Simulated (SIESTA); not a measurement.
PbO (Litharge) in SIESTA: the effect of dispersion

The system is PbO (Litharge).

```
Pb O
1.0
     3.99000    0.00000    0.00000
     0.00000    3.99000    0.00000
     0.00000    0.00000    5.01000
Pb O
2 2
Direct
  0.50000 0.00000 0.76000
  0.00000 0.50000 0.24000
  0.50000 0.50000 0.00000
  0.00000 0.00000 0.00000
```

Alike in all runs:

* Program: SIESTA 5.4.2
* Task: single point
* Functional: PBE
* Potentials or basis: PseudoDojo 0.4 standard (PBE files)
* Basis: DZP (energy shift 0.003 Ry; two zetas on semicore shells)
* Grid cutoff: 800 Ry
* Energy shift: 0.003 Ry
* k mesh: 7 × 7 × 6
* Occupations: fermi-dirac, width 0.05 eV
* Spin: no spin polarisation

| dispersion | largest force (eV/Å) |
| --- | --- |
| none | 0.43 |
| D3 | 0.44 |
| D3(BJ) | ? |
| D4 | 0.46 |

**Question.** What does the run with dispersion D3(BJ) give?

**Answer.** Largest force 0.45 eV/Å.

Wall times with 4 atoms in the input: PBE+D4 single point, 86 s; PBE+D3 single point, 88 s; PBE+D3(BJ) single point, 90 s; PBE single point, 92 s. They ran on one thread of Intel Xeon 6975P-C (Granite Rapids). This isn't a like-for-like benchmark. The hosts were shared with other jobs.
